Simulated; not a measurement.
Two inputs for Li8PbO6

Cell: a structure deposited in the COD, its atoms then relaxed with PBE in this cell.

Space group R-3:H (No. 148); a = 5.5430, c = 15.6300 Å, γ = 120.00°.

| site | Wyckoff | site symmetry | x | y | z |
| --- | --- | --- | --- | --- | --- |
| Li1 | 6c | 3. | 0.0000 | 0.0000 | 0.3488 |
| Li3 | 18f | 1 | 0.3165 | 0.3531 | 0.4545 |
| Pb | 3a | -3. | 0.0000 | 0.0000 | 0.0000 |
| O | 18f | 1 | 0.6806 | 0.6603 | 0.4177 |

One atom of each set is listed; the run and its k-mesh use a cell of 15 atoms with edges of 6.11, 6.11, 6.11 Å.

Reference run. All values are calculated (DFT, PBE, plane waves and PAW, scalar-relativistic, 420 eV cutoff, Γ-centred 4×4×4 k-points, Fermi–Dirac smearing 0.02 eV), not measured.

Question: The input is changed as follows: `scf.occupations.method`: fermi_dirac → cold; `scf.occupations.width`: 0.02 → 0.001. What happens to V_zz (10²¹ V/m²) and η?

Answer: 

| site | V_zz reference | η reference | V_zz changed | η changed |
| --- | --- | --- | --- | --- |
| Li1 | 0.067 | 0.00 | 0.067 | 0.00 |
| Li3 | -0.094 | 0.78 | -0.094 | 0.79 |
| Pb | -3.88 | 0.00 | -3.88 | 0.00 |
| O | 6.64 | 0.11 | 6.64 | 0.11 |

No V_zz moves by more than 0.01. The gap of 2.5 eV is far wider than the smearing, so the levels stay full or empty whatever the smearing's form; with a small gap this would fail.

On the reference run: Spin–orbit coupling is left out, which by the program's warning shifts gradients at and beside heavy atoms such as Pb by some per cent, and by up to a factor of two. With these PAW files V_zz is typically within 2 to 3 % of all-electron values, but misses above 10 % occur on Li.

Of two timed runs behind this (inputs of 15 atoms), the shorter took 9.9 s of wall time and the longer 23 s, on one thread of Arm Neoverse V2. Launch command: `dft run input.yaml --threads 1 --pin off --max-ram 3072MiB --backend cpu --events-out ev --progress --plain --runs-dir out`. The hosts were shared, so the times are rough. The program was a development build.
